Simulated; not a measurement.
# Calculated field gradients at the nuclei for BaMgF4

The cell is a measured structure from the Crystallography Open Database (COD), ions relaxed with PBE at fixed cell.

Space group Cmc2_1 (No. 36); a = 4.1210, b = 14.4880, c = 5.8150 Å.

| site | Wyckoff | site symmetry | x | y | z |
| --- | --- | --- | --- | --- | --- |
| Ba | 4a | m.. | 0.5000 | 0.3515 | 0.9613 |
| Mg | 4a | m.. | 0.5000 | 0.9140 | 0.4992 |
| F5 | 4a | m.. | 0.5000 | 0.8025 | 0.6963 |
| F7 | 4a | m.. | 0.5000 | 0.8335 | 0.2314 |
| F9 | 4a | m.. | 0.5000 | 0.9739 | 0.8127 |
| F11 | 4a | m.. | 0.5000 | 0.4210 | 0.5083 |

One atom of each set is listed; the run and its k-mesh use a cell of 12 atoms with edges of 7.53, 7.53, 5.81 Å.

All values are calculated (DFT, PBE, plane waves and PAW, scalar-relativistic, 420 eV cutoff, Γ-centred 5×5×4 k-points, Fermi–Dirac smearing 0.02 eV), not measured.

Conventions: |V_zz| ≥ |V_yy| ≥ |V_xx|, η = (V_xx − V_yy)/V_zz, C_Q = eQV_zz/h. ν_Q = 3|C_Q|/[2I(2I − 1)].

¹³⁷Ba: I = 3/2, Q = 236.0 mb; Mg-25: I = 5/2, Q = 199.4 mb. Quadrupole moments are those of Pyykkö's year-2017 table.

| site | atoms | first shell | C_Q (MHz) | η | ν_Q (MHz) |
| --- | --- | --- | --- | --- | --- |
| Ba | 2 | 11 F at 2.60–3.34 Å | 74.1 | 0.23 | 37.0 |
| Mg | 2 | 6 F at 1.95–2.06 Å | 4.91 | 0.52 | 0.736 |

F has no stable isotope with a ground-state quadrupole moment in the table, so these sites are left out.

Without spin–orbit coupling (the program notes it for Ba) the gradients can shift by some per cent, and by up to a factor of two, as the program warns.

The relaxation (5 steps) took 90 s of wall time (90 s of CPU time) and 0.6 GiB at its peak, on 1 thread of Arm Neoverse V2 (aarch64; 8 cores open to the job, memory cap 3.0 GiB, no GPU), a shared host with a load of 0.4 a core.
